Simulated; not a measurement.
# Al2O3: opening a crack plane

Al2O3, C2/c, a = 8.660 Å, b = 5.690 Å, c = 5.049 Å, β = 114.2°. This isn't the usual stable structure of the compound. The program: LDA, PAW, 420 eV, Γ-centred 5×5×3 mesh on 20 atoms, Gaussian smearing 0.05 eV; no spin polarisation. One cut on (1-10) per cell of 20 atoms is opened rigidly by x, between planes of O and Al that stand 0.37 Å apart; y is the energy per area (24.571 Å², 1 eV/Å² = 16.02 J/m²).

```
x (Å) y (J/m²)
 0.00     0.000
 0.25         ?
 0.50     1.295
 0.75     2.305
 1.00     3.284
 1.50     4.902
 2.00     5.986
 3.00     6.861
 4.50     7.107
 6.00     7.144
```

**Question.** Fit the universal binding curve y = W[1 − (1 + x/l) e^(−x/l)] to the other rows, give the peak stress, and predict the missing value.

**Answer.** Least squares gives W = 7.20 J/m² and l = 0.640 Å. The stress dy/dx peaks at x = l with W/(e l) = 41.4 GPa, for rigid faces. At x = 0.25: x/l = 0.391, y = 0.425 J/m². The run gave 0.415 J/m², so the fit is 0.010 J/m² too high, within the rms miss on the fitted rows (0.050 J/m²).

Cost: 12 runs of about 12 core-minutes in all, on Oxide Virtual Turin-like Processor (Zen 5) (shared hosts).